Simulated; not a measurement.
# LiF (Griceite): the effect of functional

Crystal: LiF (Griceite).

```
F Li
1.0
     0.00000    1.98678    1.98678
     1.98678    0.00000    1.98678
     1.98678    1.98678    0.00000
F Li
1 1
Direct
  0.50000 0.50000 0.50000
  0.00000 0.00000 0.00000
```

The cell isn't the ideal one: volume scaled by 0.96.

Alike in all runs:

| Item | Value |
| --- | --- |
| Program | unnamed code |
| Task | single point |
| Potentials or basis | all-electron LAPW, scalar-relativistic |
| Basis error allowed | 0.001 eV/atom |
| k mesh | 11 × 11 × 11 |
| Occupations | fermi-dirac, width 0.05 eV |
| Spin | no spin polarisation |

| functional | cutoff | gap on the mesh (eV) | pressure (GPa) |
| --- | --- | --- | --- |
| LDA | 294 eV (chosen from the basis error) | 9.20 | -3.8 |
| PBEsol | 295 eV (chosen from the basis error) | 9.26 | 1.8 |
| r2SCAN | 296 eV (chosen from the basis error) | ? | ? |

Question: What does the run with functional r2SCAN give?

Answer: gap on the mesh 10.45 eV; pressure 1.0 GPa.

Caveats: an odd mesh through Γ misses points on the zone boundary, where band edges often lie.

Wall times with 2 atoms in the input: PBEsol single point, 2.9 s; r2SCAN single point, 4.2 s; LDA single point, 5.5 s. They ran on one thread of AMD EPYC 7R43 (Zen 3). Each time covers all that its run computed. The hosts were shared, so the times are rough. The program was a development build.
